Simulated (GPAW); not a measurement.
Set up this calculation in GPAW 26.7.0, as an ASE script.

| Item | Value |
| --- | --- |
| Task | relaxation of cell and atoms |
| Functional | revTPSS |
| Potentials or basis | GPAW PAW data sets (gpaw-data 1.2.1) |
| Cutoff | 600 eV |
| Basis | pw |
| k mesh | 5 × 5 × 3 |
| Occupations | fermi-dirac, width 0.05 eV |
| Spin | no spin polarisation |
| Target pressure | 5 GPa |
| Eigensolver | davidson |
| Maxiter | 150 |
| Optimizer | BFGS |
| Fmax | 0.05 eV/Å |
| Max steps | 40 |
| Target pressure | 5 GPa |
| Convergence | density=1e-06 energy=1e-06 eigenstates=1e-10 |

Crystal: InAs.

```
In As
1.0
     4.31140    0.00000    0.00000
    -2.15570    3.73378    0.00000
     0.00000    0.00000    7.08879
In As
2 2
Direct
  0.33333 0.66667 0.00059
  0.66667 0.33333 0.50059
  0.33333 0.66667 0.37491
  0.66667 0.33333 0.87491
```

Measurements of this composition are mostly on another form, of space group No. 216.

The input as run:

run.py

```python
from ase.filters import FrechetCellFilter
from ase.io import write
from ase.optimize import BFGS
from ase.spacegroup import crystal
from ase.units import GPa
from gpaw import GPAW, PW

# In 2b
# As 2b
atoms = crystal(['In', 'As'],
                basis=[[0.3333333333, 0.6666666667, 0.00058814],
                       [0.3333333333, 0.6666666667, 0.37491186]],
                spacegroup=186, setting=1,  # P6_3mc
                cellpar=[4.3113997, 4.3113997, 7.08878558, 90.0, 90.0, 120.0],
                primitive_cell=True)

calc = GPAW(mode=PW(600),
            xc='MGGA_X_REVTPSS+MGGA_C_REVTPSS',
            kpts={'size': (5, 5, 3), 'gamma': True},
            occupations={'name': 'fermi-dirac', 'width': 0.05},
            nbands=31,
            convergence={'density': 1e-06, 'energy': 1e-06, 'eigenstates': 1e-10},
            eigensolver='davidson',
            maxiter=150,
            txt='gpaw.txt')
atoms.calc = calc
opt = BFGS(FrechetCellFilter(atoms, scalar_pressure=5 * GPa), trajectory='relax.traj', logfile='-')
done = opt.run(fmax=0.05, steps=40)
calc.write('gs.gpw')
write('result.traj', atoms)
print('Converged:', done)
print('Cell:', atoms.cell.cellpar().round(4))
print('Volume:', round(atoms.get_volume(), 4))
print(atoms.get_scaled_positions().round(5))
```

Potentials or basis: GPAW PAW data sets (gpaw-data 1.2.1), pw.

Launch:

```bash
$ OMP_NUM_THREADS=1 python run.py
```

Results of the run:

The relaxed volume is 26.36 Å³/atom. The relaxed cell is a = 4.201 Å, b = 4.201 Å, c = 6.898 Å, α = 90.00°, β = 90.00°, γ = 120.00°. The space group after relaxing (to 0.05 Å) is P6_3mc (No. 186). The energy change on relaxing (the enthalpy is what falls) is +30.5 meV/atom, the ionic steps are 4 and the pressure after relaxing is 4.9 GPa. The largest force after relaxing is 0.012 eV/Å and the band gap on the k mesh is 0.26 eV, direct.

Caveat: the real-space grid changes only in steps as the cell moves; the PAW data sets were made with another functional, which shifts forces and pressure a little; spin-orbit coupling is left out, which moves the levels of the heavy elements.

Run time: 7.3 min on 1 thread of Arm Neoverse V1, with other jobs on the host, peak memory 0.73 GiB.
